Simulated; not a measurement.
# 27Al NMR of the central transition in AlPO₄

Cell: a COD entry whose atoms were relaxed with PBE, the cell held.

```cif
data_AlPO4
_symmetry_space_group_name_H-M 'P3_121'
_symmetry_Int_Tables_number 152
_cell_length_a 4.9410
_cell_length_b 4.9410
_cell_length_c 10.9500
_cell_angle_alpha 90.000
_cell_angle_beta 90.000
_cell_angle_gamma 120.000
loop_
_atom_site_label
_atom_site_type_symbol
_atom_site_symmetry_multiplicity
_atom_site_Wyckoff_symbol
_atom_site_fract_x
_atom_site_fract_y
_atom_site_fract_z
Al Al 3 a 0.4624 0.0000 0.3333
P P 3 b 0.4623 0.0000 0.8333
O7 O 6 c 0.2646 0.4110 0.1196
O13 O 6 c 0.2991 0.4130 0.6055
```

One atom of each set is listed.

Method: Kohn–Sham DFT, PBE, plane waves and PAW, scalar-relativistic, 420 eV cutoff, Γ-centred 5×5×2 k-points, Fermi–Dirac smearing 0.02 eV.

27Al has I = 5/2 and Q = 146.6 mb (Pyykkö 2018); at 16.4 T its Larmor frequency is ν₀ = 182.1 MHz. Only the quadrupole interaction is simulated: positions count from each site's isotropic chemical shift, and J coupling is left out, as are shift anisotropy and dipolar coupling, which fast spinning averages.

Q: Simulate the second-order pattern (fast magic-angle spinning, Gaussian broadening 0.05 kHz) of site Al (4 O at 1.75–1.76 Å).

A: The calculation gives C_Q = 3.58 MHz and η = 0.37, so ν_Q = 0.536 MHz and the centre of gravity lies at -2.42 ppm (-0.441 kHz).

```tsv
offset (kHz)	height
-1.129	0
-1.092	2
-1.056	7
-1.019	9
-0.983	9
-0.946	9
-0.910	9
-0.873	10
-0.837	12
-0.800	23
-0.764	36
-0.727	41
-0.691	46
-0.654	57
-0.618	86
-0.581	94
-0.545	77
-0.508	69
-0.472	66
-0.435	66
-0.398	68
-0.362	73
-0.325	85
-0.289	100
-0.252	88
-0.216	71
-0.179	62
-0.143	56
-0.106	51
-0.070	33
-0.033	7
0.003	0
```

The database positions were far from equilibrium, so the relaxed structure may not be the compound's real one.

Run time: a run of the calculation behind this (18 atoms in its input) took 2.8 min of wall time on one thread of Intel Xeon Platinum 8488C (Sapphire Rapids). Launch command: `dft run input.yaml --threads 1 --pin off --max-ram 2560MiB --backend cpu --events-out ev --progress --plain --runs-dir out`. The host was shared with other jobs. The program was a development build.
